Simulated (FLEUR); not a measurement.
# MgSe (Fm-3m) in FLEUR: a series of runs

One crystal, MgSe, is run at these levels: PBEsol, r2SCAN; tasks: band structure.

Everything below comes from runs of FLEUR MaX-R8.1 (later development tree). Logs are shortened: lines on timing, memory, paths and dates and some standing lists are left out, and cuts for length are marked.

## 1. The structure

The structure is cubic, space group Fm-3m (No. 225). The conventional cell has a = 5.451 Å, b = 5.451 Å, c = 5.451 Å, α = 90.00°, β = 90.00°, γ = 90.00°. Se (site symmetry m-3m) has 6 Mg at 2.73 Å as nearest neighbours. Mg (site symmetry m-3m) has 6 Se at 2.73 Å as nearest neighbours.

## 2. Band structure, PBEsol

The input, inp.xml:

```xml
<?xml version="1.0" encoding="UTF-8" standalone="no"?>
<fleurInput fleurInputVersion="0.39">
   <comment>
      MgSe                                                                                                
   </comment>
   <calculationSetup>
      <cutoffs Kmax="4.38" Gmax="13.6" GmaxXC="13.6" numbands="0"/>
      <scfLoop itmax="60" minDistance="0.00001" maxIterBroyd="15" imix="Anderson" alpha="0.05" precondParam="0.0" spinf="2.0" sdNocoIR="T"/>
      <coreElectrons ctail="T" frcor="F" kcrel="0" coretail_lmax="0"/>
      <xcFunctional name="PBEs" relativisticCorrections="F"/>
      <magnetism jspins="1"/>
      <soc l_soc="F" theta="0.0" phi="0.0" spav="F"/>
      <expertModes spex="0" secvar="F"/>
      <geometryOptimization l_f="F" forcealpha="1.0" forcemix="BFGS" epsdisp="0.00001" epsforce="0.00001"/>
      <ldaU l_linMix="F" mixParam="0.05" spinf="1.0"/>
   </calculationSetup>
   <cell>
      <bzIntegration valenceElectrons="26.0" mode="hist" fermiSmearingEnergy="0.00183747">
         <kPointListSelection listName="default-1"/>
         <!-- k-points included here -->
         <xi:include xmlns:xi="http://www.w3.org/2001/XInclude" href="kpts.xml"> </xi:include>
      </bzIntegration>
      <!-- symmetry operations included here -->
      <xi:include xmlns:xi="http://www.w3.org/2001/XInclude" href="sym.xml"> </xi:include>
      <bulkLattice scale="1.0">
         <bravaisMatrix>
            <row-1>    0.0000000000000000     5.1504485525972994     5.1504485525972994</row-1>
[... 29 lines left out ...]
         <lo type="SCLO" l="0" n="2" eDeriv="0"/>
         <lo type="HELO" l="1" n="3" eDeriv="0"/>
         <lo type="HELO" l="1" n="3" eDeriv="1"/>
         <lo type="SCLO" l="2" n="3" eDeriv="2"/>
         <lo type="SCLO" l="3" n="4" eDeriv="2"/>
      </species>
   </atomSpecies>
   <atomGroups>
      <atomGroup species="Selenium (Se)">
         <relPos label="                   1">1.000/2.000 1.000/2.000 1.000/2.000</relPos>
         <force calculate="T" relaxXYZ="TTT"/>
      </atomGroup>
      <atomGroup species="Magnesium (Mg)">
         <relPos label="                   2">.0000000000 .0000000000 .0000000000</relPos>
         <force calculate="T" relaxXYZ="TTT"/>
      </atomGroup>
   </atomGroups>
   <output dos="F" band="F" slice="F">
      <checks vchk="F" cdinf="F"/>
      <bandDOS minEnergy="-.5*Htr" maxEnergy="0.5*Htr" sigma="0.015" storeEVData="T"/>
      <vacuumDOS vacdos="F" integ="F" star="F" nstars="0" locx1="0.0" locy1="0.0" locx2="0.0" locy2="0.0" nstm="0" tworkf="0.0"/>
      <unfoldingBand unfoldBand="F" supercellX="1" supercellY="1" supercellZ="1"/>
      <plotting iplot="0" polar="F">
         <plot TwoD="T" vec1="  1.0  0.0  0.0" vec2="  0.0  1.0  0.0" vec3="  0.0  0.0  1.0" zero="  0.0  0.0  0.0" file="plot"/>
      </plotting>
      <chargeDensitySlicing numkpt="0" minEigenval="0.0" maxEigenval="0.0" nnne="0" pallst="F"/>
      <specialOutput eonly="F"/>
      <moessbauerParams electricFieldGradient="T" isomerShift="T" coreHyperfine="T" valenceHyperfine="T"/>
      <magneticCircularDichroism mcd="F" energyLo="-10.0" energyUp="0.0"/>
   </output>
  <!-- We include the file relax.xml here to enable relaxations (see documentation) -->
  <xi:include xmlns:xi="http://www.w3.org/2001/XInclude" href="relax.xml"> <xi:fallback/> </xi:include>
</fleurInput>
```

The input, crystal.txt:

```
MgSe
&input cartesian=F /
0.0000000000  2.7255000000  2.7255000000
2.7255000000  0.0000000000  2.7255000000
2.7255000000  2.7255000000  0.0000000000
1.8897261246
1.0 1.0 1.0

2
34 0.5000000000  0.5000000000  0.5000000000
12 0.0000000000  0.0000000000  0.0000000000

&kpt div1=8 div2=8 div3=8 gamma=T /
```

The input, inp.xml (bands):

```
<?xml version="1.0" encoding="UTF-8" standalone="no"?>
<fleurInput fleurInputVersion="0.39">
   <comment>
      MgSe                                                                                                
   </comment>
   <calculationSetup>
      <cutoffs Kmax="4.38" Gmax="13.6" GmaxXC="13.6" numbands="0"/>
      <scfLoop itmax="60" minDistance="0.00001" maxIterBroyd="15" imix="Anderson" alpha="0.05" precondParam="0.0" spinf="2.0" sdNocoIR="T"/>
      <coreElectrons ctail="T" frcor="F" kcrel="0" coretail_lmax="0"/>
      <xcFunctional name="PBEs" relativisticCorrections="F"/>
      <magnetism jspins="1"/>
      <soc l_soc="F" theta="0.0" phi="0.0" spav="F"/>
      <expertModes spex="0" secvar="F"/>
      <geometryOptimization l_f="F" forcealpha="1.0" forcemix="BFGS" epsdisp="0.00001" epsforce="0.00001"/>
      <ldaU l_linMix="F" mixParam="0.05" spinf="1.0"/>
   </calculationSetup>
   <cell>
      <bzIntegration valenceElectrons="26.0" mode="hist" fermiSmearingEnergy="0.00183747">
         <kPointListSelection listName="path-1"/>
         <!-- k-points included here -->
         <xi:include xmlns:xi="http://www.w3.org/2001/XInclude" href="kpts.xml"> </xi:include>
      </bzIntegration>
      <!-- symmetry operations included here -->
      <xi:include xmlns:xi="http://www.w3.org/2001/XInclude" href="sym.xml"> </xi:include>
      <bulkLattice scale="1.0">
         <bravaisMatrix>
            <row-1>    0.0000000000000000     5.1504485525972994     5.1504485525972994</row-1>
[... 30 lines left out ...]
         <lo type="HELO" l="1" n="3" eDeriv="0"/>
         <lo type="HELO" l="1" n="3" eDeriv="1"/>
         <lo type="SCLO" l="2" n="3" eDeriv="2"/>
         <lo type="SCLO" l="3" n="4" eDeriv="2"/>
      </species>
   </atomSpecies>
   <atomGroups>
      <atomGroup species="Selenium (Se)">
         <relPos label="                   1">1.000/2.000 1.000/2.000 1.000/2.000</relPos>
         <force calculate="T" relaxXYZ="TTT"/>
      </atomGroup>
      <atomGroup species="Magnesium (Mg)">
         <relPos label="                   2">.0000000000 .0000000000 .0000000000</relPos>
         <force calculate="T" relaxXYZ="TTT"/>
      </atomGroup>
   </atomGroups>
   <output dos="F" band="T" slice="F">
      <checks vchk="F" cdinf="F"/>
      <bandDOS minEnergy="-.5*Htr" maxEnergy="0.5*Htr" sigma="0.015" storeEVData="T"/>
      <vacuumDOS vacdos="F" integ="F" star="F" nstars="0" locx1="0.0" locy1="0.0" locx2="0.0" locy2="0.0" nstm="0" tworkf="0.0"/>
      <unfoldingBand unfoldBand="F" supercellX="1" supercellY="1" supercellZ="1"/>
      <plotting iplot="0" polar="F">
         <plot TwoD="T" vec1="  1.0  0.0  0.0" vec2="  0.0  1.0  0.0" vec3="  0.0  0.0  1.0" zero="  0.0  0.0  0.0" file="plot"/>
      </plotting>
      <chargeDensitySlicing numkpt="0" minEigenval="0.0" maxEigenval="0.0" nnne="0" pallst="F"/>
      <specialOutput eonly="F"/>
      <moessbauerParams electricFieldGradient="T" isomerShift="T" coreHyperfine="T" valenceHyperfine="T"/>
      <magneticCircularDichroism mcd="F" energyLo="-10.0" energyUp="0.0"/>
   </output>
  <!-- We include the file relax.xml here to enable relaxations (see documentation) -->
  <xi:include xmlns:xi="http://www.w3.org/2001/XInclude" href="relax.xml"> <xi:fallback/> </xi:include>
</fleurInput>
```

Potentials or basis: all-electron, FLAPW.

Command:

```sh
inpgen -f crystal.txt -profile fastHighL
# inp.xml edited to the form shown
fleur_MPI
fleur_MPI   # second run, on inp.xml (bands)
```

The program printed:

```text
Welcome to FLEUR        (www.flapw.de)
      MaX-Release 8.1          (www.max-centre.eu)

 ========== k-point set info ==========
 Selected k-point list: default-1
 k-point list type: mesh
 8 x 8 x 8
 Number of k points: 29

 ------------Calculation Setup---------------------------
 Number of MPI-tasks      :            1
 Number of PE/node        :            1
 Number of OMP-threads    :            1
 Most efficient MPI parallelization for:
           1          29
 Additional eigenvalue parallelization possible
 Number of basis functions:          469
 Approximate size of matrices (H+S) per k-point:         0.003 GB
 --------------------------------------------------------
 Iteration:     1   Distance:       5.42909918 me/bohr^3
 Iteration:     2   Distance:       4.97241171 me/bohr^3
 Iteration:     3   Distance:       2.36094238 me/bohr^3
 Iteration:     4   Distance:       0.93803753 me/bohr^3
 Iteration:     5   Distance:       0.92796872 me/bohr^3
 Iteration:     6   Distance:       0.12582141 me/bohr^3
 Iteration:     7   Distance:       0.11823558 me/bohr^3
 Iteration:     8   Distance:       0.02594479 me/bohr^3
 Iteration:     9   Distance:       0.00674130 me/bohr^3
 Iteration:    10   Distance:       0.00305656 me/bohr^3
 Iteration:    11   Distance:       0.00037691 me/bohr^3
 Iteration:    12   Distance:       0.00031001 me/bohr^3
 Iteration:    13   Distance:       0.00001367 me/bohr^3
 Iteration:    14   Distance:       0.00000604 me/bohr^3

 ********************************************************************
 Run finished successfully
 Stop message:
   all done
 ********************************************************************
```

output (bands):

```text
Welcome to FLEUR        (www.flapw.de)
      MaX-Release 8.1          (www.max-centre.eu)

 ========== k-point set info ==========
 Selected k-point list: path-1
 k-point list type: path
 Number of k points: 60

 ------------Calculation Setup---------------------------
 Number of MPI-tasks      :            1
 Number of PE/node        :            1
 Number of OMP-threads    :            1
 Most efficient MPI parallelization for:
           1           2           3           4           5           6          10          12          15          20          30          60
 Additional eigenvalue parallelization possible
 Number of basis functions:          466
 Approximate size of matrices (H+S) per k-point:         0.003 GB
 --------------------------------------------------------
 Fermi energy correction for insulators:
 No automatic correction of the Fermi energy has been performed.

 Note: Band structure data (together with different weights) is also stored in the banddos.hdf file.
       A convenient way of extracting and plotting the data from that file is by making use of the

 ********************************************************************
 Run finished successfully
 Stop message:
   Charge density postprocessing done.
 ********************************************************************
```

out.xml (last iteration):

```text
<iteration numberForCurrentRun="   14" overallNumber="   14">
         <energyParameters units="Htr">
            <atomicEP atomType="1" spin="1" branch="4s" branchLowest="-7.39" branchHighest="0.11" value="-0.2544970426"/>
            <atomicEP atomType="1" spin="1" branch="4p" branchLowest="-5.17" branchHighest="0.73" value="0.0955040833"/>
            <atomicEP atomType="1" spin="1" branch="4d" branchLowest="-1.51" branchHighest="1.79" value="0.3787086960"/>
            <atomicEP atomType="1" spin="1" branch="4f" branchLowest="-9.99" branchHighest="2.69" value="0.5481312961"/>
            <loAtomicEP atomType="1" spin="1" branch="3d" branchLowest="-9.99" branchHighest="-1.51" value="-1.5124747157"/>
            <loAtomicEP atomType="1" spin="1" branch="4s" branchLowest="-7.39" branchHighest="0.11" value="-0.2544970426"/>
            <loAtomicEP atomType="1" spin="1" branch="4p" branchLowest="-5.17" branchHighest="0.73" value="0.0922321929"/>
            <loAtomicEP atomType="1" spin="1" branch="4f" branchLowest="-9.99" branchHighest="2.69" value="0.5481335777"/>
            <atomicEP atomType="2" spin="1" branch="3s" branchLowest="-2.56" branchHighest="1.71" value="0.1129934656"/>
            <atomicEP atomType="2" spin="1" branch="2p" branchLowest="-9.99" branchHighest="-1.34" value="-1.3541520902"/>
            <atomicEP atomType="2" spin="1" branch="3d" branchLowest="-9.99" branchHighest="2.19" value="0.3999283474"/>
            <atomicEP atomType="2" spin="1" branch="4f" branchLowest="-9.99" branchHighest="4.09" value="0.5646485351"/>
            <loAtomicEP atomType="2" spin="1" branch="2s" branchLowest="-45.83" branchHighest="-2.56" value="-2.5722758761"/>
            <heloAtomicEP atomType="2" spin="1" branch="3p" branchLowest="1.28" branchHighest="1.28" value="1.2754454847"/>
            <heloAtomicEP atomType="2" spin="1" branch="3p" branchLowest="1.28" branchHighest="1.28" value="1.2754454847"/>
            <loAtomicEP atomType="2" spin="1" branch="3d" branchLowest="-9.99" branchHighest="2.19" value="0.3999283636"/>
            <loAtomicEP atomType="2" spin="1" branch="4f" branchLowest="-9.99" branchHighest="4.09" value="0.5646512013"/>
         </energyParameters>
         <eigenvalues>
            <eigenvaluesAt spin="1" ikpt="1" k_x="0.00000000" k_y="0.00000000" k_z="0.00000000">
                      -2.5722680558       -1.5146900131       -1.5146900131       -1.5144497466       -1.5144497466
                      -1.5144497466       -1.3575638372       -1.3575638372       -1.3575638372       -0.2939805890
                       0.1827476799        0.1827476799        0.1827476799        0.2746909950        0.4528304582
                       0.4528304582        0.4528304582        0.5491857154        0.5491857154        0.5794889880
                       0.5939180978
            </eigenvaluesAt>
            <eigenvaluesAt spin="1" ikpt="2" k_x="0.00000000" k_y="0.00000000" k_z="0.12500000">
                      -2.5722672986       -1.5146906032       -1.5146906032       -1.5144485692       -1.5144477337
                      -1.5144477337       -1.3575828508       -1.3575635238       -1.3575635238       -0.2890611364
                       0.1372313194        0.1789878210        0.1789878210        0.3106254179        0.4407350598
                       0.4612590976        0.4612590976        0.5113301724        0.5113301724        0.5763613114
[... 34 lines left out ...]
            <state n="3" l="1" j="0.5" energy="-5.3199790550" weight="1.0000000000"/>
            <state n="3" l="1" j="1.5" energy="-5.1042247033" weight="2.0000000000"/>
         </coreStates>
         <coreStates atomType="     2" atomicNumber=" 12" spin="1" kinEnergy="    134.6388047586" eigValSum="    -91.6521678856" lostElectrons=" 0.000000">
            <state n="1" l="0" j="0.5" energy="-45.8260839428" weight="1.0000000000"/>
         </coreStates>
         <allElectronCharges>
            <spinDependentCharge spin="1" total="46.0000000" interstitial="2.5284253" mtSpheres="43.4715747"/>
            <totalCharge value="45.9999999967"/>
         </allElectronCharges>
         <moessbauerParams unitsHFF="kG" unitsIS="e/bohr^3" unitsEFG="Htr/bohr^2">
            <coreIsomerShift atomType="1" isTotal="39904.42948">
               <shell n="1" l="0" isomerShift="35630.64389"/>
               <shell n="2" l="0" isomerShift="3653.02328"/>
               <shell n="2" l="1" isomerShift="36.79472"/>
               <shell n="3" l="0" isomerShift="578.08961"/>
               <shell n="3" l="1" isomerShift="5.87799"/>
            </coreIsomerShift>
            <coreIsomerShift atomType="2" isTotal="1084.34863">
               <shell n="1" l="0" isomerShift="1084.34863"/>
            </coreIsomerShift>
            <isomerShift atomType="1" nucleusRadius="0.0001013" averageDensity="39958.47197"/>
            <isomerShift atomType="2" nucleusRadius="0.0000684" averageDensity="1155.32218"/>
            <electricFieldGradient atomType="1" VXX="0.00000" VYY="0.00000" VZZ="0.00000" asymParam="0.00000">
            </electricFieldGradient>
            <electricFieldGradient atomType="2" VXX="0.00000" VYY="0.00000" VZZ="0.00000" asymParam="0.00000">
            </electricFieldGradient>
         </moessbauerParams>
         <totalEnergy                                    value="    -2628.5848770547" units="Htr">
            <sumOfEigenvalues                            value="    -1508.9752393915">
               <coreElectrons value="-1480.6257384814"/>
               <valenceElectrons value="-28.3495009102"/>
            </sumOfEigenvalues>
            <densityCoulombPotentialIntegral value="-4061.3564567904"/>
            <densityEffectivePotentialIntegral value="-4195.6474167366"/>
            <chargeDenXCDenIntegral value="-102.4472002268"/>
            <FockExchangeEnergyValence value="0.0000000000"/>
            <FockExchangeEnergyCore value="0.0000000000"/>
            <atomTypeDependentContributions atomType="1">
               <electronNucleiInteractionDifferentMTs value="2929.4661092600"/>
               <MadelungTerm value="-10.6961604588"/>
            </atomTypeDependentContributions>
            <atomTypeDependentContributions atomType="2">
               <electronNucleiInteractionDifferentMTs value="237.0577047754"/>
               <MadelungTerm value="-4.9116512837"/>
            </atomTypeDependentContributions>
            <tkbTimesEntropy value="0.0000000000"/>
            <freeEnergy value="-2628.5848770547"/>
            <extrapolationTo0K value="-2628.5848770547"/>
         </totalEnergy>
         <densityConvergence units="me/bohr^3">
            <chargeDensity spin="1" distance="0.0000060415"/>
         </densityConvergence>
      </iteration>
```

Run time: 49 s. Hardware: 1 thread of Arm Neoverse V1, shared host; peak memory 0.07 GiB.

What came out:

| Item | Value |
| --- | --- |
| Free energy | -71527.4384 eV |
| Band gap on the k mesh | 1.77 eV, indirect (least direct gap 2.50 eV) |
| Band gap along the path | 1.77 eV, indirect (least direct gap 2.50 eV) |
| Valence electrons inside the program's atomic spheres | Se 15.00; Mg 8.47 (radii Se 2.53, Mg 2.24 bohr) |

Levels at the corners of the path, in eV from the valence-band top:
| point | band 11 | band 12 | band 13 | band 14 | band 15 | band 16 |
| --- | --- | --- | --- | --- | --- | --- |
| Γ | 0.00 | 0.00 | 0.00 | 2.50 | 7.35 | 7.35 |
| X | -4.30 | -1.80 | -1.80 | 1.77 | 3.85 | 11.64 |
| W | -3.35 | -3.35 | -2.57 | 4.53 | 6.92 | 7.48 |
| K | -3.81 | -3.37 | -1.45 | 3.00 | 6.21 | 8.92 |
| Γ | 0.00 | 0.00 | 0.00 | 2.50 | 7.35 | 7.35 |
| L | -4.99 | -0.59 | -0.59 | 3.71 | 6.06 | 6.06 |
| U | -3.81 | -3.37 | -1.45 | 3.00 | 6.21 | 8.92 |
| W | -3.35 | -3.35 | -2.57 | 4.53 | 6.92 | 7.48 |
| L | -4.99 | -0.59 | -0.59 | 3.71 | 6.06 | 6.06 |
| K | -3.81 | -3.37 | -1.45 | 3.00 | 6.21 | 8.92 |
| U | -3.81 | -3.37 | -1.45 | 3.00 | 6.21 | 8.92 |
| X | -4.30 | -1.80 | -1.80 | 1.77 | 3.85 | 11.64 |

Core levels (eV from the Fermi level):
| atom | levels |
| --- | --- |
| 1 Se | 1s1/2 -12484.2, 2s1/2 -1598.2, 2p1/2 -1433.4, 2p3/2 -1391.7, 3s1/2 -206.1, 3p1/2 -149.7, 3p3/2 -143.9 |
| 2 Mg | 1s1/2 -1252.0 |

Expect the measured gap to be larger: semilocal functionals such as PBEsol lack the derivative discontinuity.

[end of part 1 of 2]
